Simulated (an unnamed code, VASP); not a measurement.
This is a calculation of ScAl for the unnamed code.

Contents of input.yaml:

```yaml
crystal:
  lattice:
    - [3.37034897, 0.0, 0.0]
    - [0.0, 3.37034897, 0.0]
    - [0.0, 0.0, 3.37034897]
  atoms:
    - { symbol: Sc, position: [0.5, 0.5, 0.5] }
    - { symbol: Al, position: [0.0, 0.0, 0.0] }
hamiltonian:
  xc: r2scan
  pseudopotentials: { kind: paw }
kpoints:
  mp_grid: { grid: [8, 8, 8] }
scf:
  occupations: { method: fermi_dirac, width: 0.05 }
output:
  forces: true
  stress: true
  eigenvalues: true
relax:
  f_tol: 0.01
  max_steps: 40
  cell: { stress_tol: 0.05 }
```

Potentials or basis: unnamed-code PAW.

Launch:

```console
$ dft run input.yaml --threads 2 --pin off --max-ram 5632MiB --backend cpu --events-out ev --progress --plain --runs-dir out
```

Translate it to VASP 6.6.1. Potentials there: VASP PAW PBE potentials, release 64 (Sc_sv, Al).

As run (the cutoff follows the program's own potentials):

The input INCAR:

```
SYSTEM = ScAl
PREC = Accurate
ENCUT = 600
EDIFF = 1E-7
ISMEAR = -1
SIGMA = 0.05
LREAL = .FALSE.
LASPH = .TRUE.
NELM = 60
ALGO = Normal
ISIF = 3
LWAVE = .FALSE.
LCHARG = .FALSE.
METAGGA = R2SCAN
LMIXTAU = .TRUE.
IBRION = 2
NSW = 60
EDIFFG = -0.02
```

The input KPOINTS:

```
regular mesh
0
G
  8 8 8
  0 0 0
```

Contents of POSCAR:

```
ScAl
1.0
    3.3703489700      0.0000000000      0.0000000000
    0.0000000000      3.3703489700      0.0000000000
    0.0000000000      0.0000000000      3.3703489700
Sc Al
1 1
Direct
    0.5000000000      0.5000000000      0.5000000000
    0.0000000000      0.0000000000      0.0000000000
```

Potentials or basis: VASP PAW PBE potentials, release 64 (Sc_sv, Al).

Run with:

```bash
$ cat potpaw_PBE.64/Sc_sv/POTCAR potpaw_PBE.64/Al/POTCAR > POTCAR
$ mpirun -np 1 vasp_std > vasp.out
```

Both were run:

|  | VASP | unnamed code | unnamed code less VASP |
| --- | --- | --- | --- |
| gap on the k mesh at the Fermi level, each at its own relaxed structure (eV) | none | none | - |
| relaxed volume (Å³/atom) | 19.21 | 19.14 | -0.065 |
| relaxed cell length with the largest relative difference (Å) | 3.374 | 3.370 | -0.0038 |

A gap of «none» marks a metal or a gap that the smearing closes.

Caveats: the PAW data sets were made with another functional, which shifts forces and pressure a little (VASP); the plane-wave basis is chosen anew once the cell has moved, so the energies of steps on either side of that aren't comparable (unnamed code); the PAW data sets come from PBE, with cores solved anew for the run's functional, which leaves a small shift of forces and pressure (unnamed code).

Cost of the runs:

- unnamed code: 3.2 s of wall time on 2 threads of an Arm Neoverse V1, started by `dft run input.yaml --threads 2 --pin off --max-ram 5632MiB --backend cpu --events-out ev --progress --plain --runs-dir out`.

Each time is that of a single run on a shared host, so it is rough. The unnamed code's time covers its whole relaxation, of 2 steps. The unnamed code was a development build. These times show the scale of the cost.
